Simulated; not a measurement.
**Run, YNi**

The input, for the program (plane waves, PAW):

```yaml
crystal:
  lattice:
    - [4.05888817, 0.0, 0.0]
    - [-0.00614654, 7.04435138, 0.0]
    - [0.0, 0.0, 5.42730769]
  atoms:
    - { symbol: "Y", position: [0.249, 0.181, 0.132] }
    - { symbol: "Y", position: [0.751, 0.319, 0.632] }
    - { symbol: "Y", position: [0.751, 0.819, 0.868] }
    - { symbol: "Y", position: [0.249, 0.681, 0.368] }
    - { symbol: Ni, position: [0.245, 0.037, 0.622], spin: 2, spin_axis: [0.21768, -0.36092, 0.90684] }
    - { symbol: Ni, position: [0.755, 0.463, 0.122], spin: 2, spin_axis: [0.17419, -0.75548, -0.63159] }
    - { symbol: Ni, position: [0.755, 0.963, 0.378], spin: 2, spin_axis: [0.89949, -0.27875, 0.33649] }
    - { symbol: Ni, position: [0.245, 0.537, 0.878], spin: 2, spin_axis: [-0.11671, -0.29382, 0.94871] }
  symmetry: { tolerance: 0.0003 }
kpoints:
  mp_grid: { grid: [5, 3, 4], shift: [0, 0, 0] }
  band_path:
    path:
      - [0.0, 0.0, 0.0]
      - [0.0, 0.0, -0.5]
      - [0.0, -0.5, -0.5]
      - [0.0, -0.5, 0.0]
      - [0.0, 0.0, 0.0]
      - [0.5, -0.5, 0.0]
      - [0.5, -0.5, -0.5]
      - [0.0, 0.0, -0.5]
      - [0.5, 0.0, -0.5]
    npoints: 6
magnetization:
  noncollinear: true
  spin_orbit: false
scf:
  occupations: { method: fermi_dirac }
  lower_state_search: "off"
  max_iter: 200
hamiltonian:
  pseudopotentials: { kind: paw }
  xc: pbe
basis:
  ecutwfc: 420
  fft_grid_basis: typed
output:
  forces: true
  stress: true
  eigenvalues: true
  bader: true
  populations: true
  elf: true
  write_potential: true
  volumetric_format: npy
  dos:
    e_range: [-12, 8]
    de: 0.05
    projected: { site_lists: { Ni: [Ni], "Y": ["Y"] } }
    method: { smearing: { sigma: 0.1, scheme: gaussian } }
checkpoint:
  read: saved_state
```

The run starts from an earlier solution of this cell. The state carries no moments; the state need not be the lowest.

Output (shortened):

```
Pseudopotentials: kind: paw
Pseudopotential: Y, paw, valence charge 11, recommended cutoff 420 eV (normal), Y.paw
Pseudopotential: Ni, paw, valence charge 18, recommended cutoff 420 eV (normal), Ni.paw
Functional definition: PBE
  exchange = pbe_x(kappa = kappa, mu = beta*pi^2/3)
  correlation = pbe_c(beta = beta)
Crystal: 8 atoms, lattice volume = 155.179 Å³
Basis set: ecut = 420 eV, 3017 PW (Γ), exchange–correlation on 60×96×80 points (8 copies of the dense FFT grid, shifted against one another)
Bands: 140, of which v1, the nominal top of the filled ones, is band 116 counted from 1 (115 counted from 0)
Symmetry: 1 space group operations
k-points: 60
Initial density: read from a saved state, or passed on in memory by an earlier SCF of this step, an earlier step, the calling program or the single point that the run made first
Starting moments: Σ|m| = 8 μB on 4 of 8 sites; this step starts from the density that it was given
Functional: x = pbe(κ = 0.804, μ = 0.2195), c = pbe(β = 0.0667)
Magnetization: |M| = 0.0000 μB,  M = ( 0.0000, +0.0000,  0.0000) μB
Absolute magnetization: 0.0000 μB (∫|m|, with the PAW one-centre terms)
  site 0: m = ( 0.0000, +0.0000,  0.0000) μB, |m| = 0.0000 μB  (R = 1.17 Å)
  site 1: m = ( 0.0000, +0.0000,  0.0000) μB, |m| = 0.0000 μB  (R = 1.17 Å)
  site 2: m = ( 0.0000, +0.0000,  0.0000) μB, |m| = 0.0000 μB  (R = 1.17 Å)
  site 3: m = ( 0.0000, +0.0000,  0.0000) μB, |m| = 0.0000 μB  (R = 1.17 Å)
  site 4: m = (+0.0000,  0.0000, +0.0000) μB, |m| = 0.0000 μB  (R = 1.01 Å)
  site 5: m = (+0.0000, +0.0000, +0.0000) μB, |m| = 0.0000 μB  (R = 1.01 Å)
  site 6: m = (+0.0000,  0.0000, +0.0000) μB, |m| = 0.0000 μB  (R = 1.01 Å)
  site 7: m = (+0.0000,  0.0000,  0.0000) μB, |m| = 0.0000 μB  (R = 1.01 Å)
Free energy (F): -38757.1028 eV
Harris-Foulkes:  -38757.1028 eV  (|F-HF|=8.00e-9)
Internal energy: -38756.8991 eV  (E = F + TS)
E sigma→0 (E₀):  -38757.0009 eV
Entropy (-TS):   -0.2037 eV (-25.460 meV/atom)
Fermi energy:    13.1829 eV
--- Per-component energies (eV) ---
  E_band       = -1790.5566
  E_kinetic    = 2368.2659
  E_local      = -20919.9302  (includes V_loc(G=0)·N_el)
  E_nonlocal   = 2748.2313
  E_hartree    = 8792.6885
  E_xc         = -1036.5027
  E_vxc        = -1238.8028  (∫ρ·V_xc dr)
  E_paw        = -17830.2517  (= ΣΔE_a)
  E_vpaw       = -2333.7056  (= ΣTr[D̂ρ^β])
  E_aug_tail   = 0.0020  (compensation charges beyond the density's cutoff)
  E_ewald      = -12879.4023
  E_smearing   = -0.2037  (= −TS)
--- Forces (eV/Å), atoms counted from 1 ---
  atom   1  Y      0.0708    -0.0984    -0.0276
  atom   2  Y     -0.0708     0.0983    -0.0276
  atom   3  Y     -0.0708     0.0984     0.0276
  atom   4  Y      0.0708    -0.0983     0.0276
  atom   5  Ni     0.1709    -0.0077     0.1037
  atom   6  Ni    -0.1709     0.0077     0.1037
  atom   7  Ni    -0.1709     0.0077    -0.1037
  atom   8  Ni     0.1709    -0.0077    -0.1037
--- Stress (GPa, compression-positive) ---
        4.7140       0.0843       0.0000
        0.0843       4.0195       0.0000
        0.0000       0.0000       3.9848
  P = ⅓ Tr σ = 4.2394 GPa (42.394 kbar)
--- Löwdin populations: 8 sites ---
  site symbol       q [e]
     0      Y     10.9856
     1      Y     10.9856
     2      Y     10.9856
     3      Y     10.9856
     4     Ni     17.8113
     5     Ni     17.8112
     6     Ni     17.8112
     7     Ni     17.8113
  spilling = 0.0070 (of n_electrons = 116.0000)
--- Bader charges: 8 sites ---
  site symbol  charge [e]  shift [e]  m_x [muB]  m_y [muB]  m_z [muB]
     0      Y      1.3536     0.0000     0.0000     0.0000     0.0000
     1      Y      1.3536     0.0000     0.0000     0.0000     0.0000
     2      Y      1.3536     0.0000     0.0000     0.0000     0.0000
     3      Y      1.3536     0.0000     0.0000     0.0000     0.0000
     4     Ni     -1.3537     0.0000     0.0000     0.0000     0.0000
     5     Ni     -1.3535     0.0000     0.0000     0.0000     0.0000
     6     Ni     -1.3536     0.0000     0.0000     0.0000     0.0000
     7     Ni     -1.3537     0.0000     0.0000     0.0000     0.0000
```

Origin: a database entry at a rescaled volume. Caveats: the k mesh is coarse if the cell is a metal.

Timing: the run behind this (8 atoms in its input) took 4.9 min of wall time on 4 threads (processor not recorded). The program was a development build.
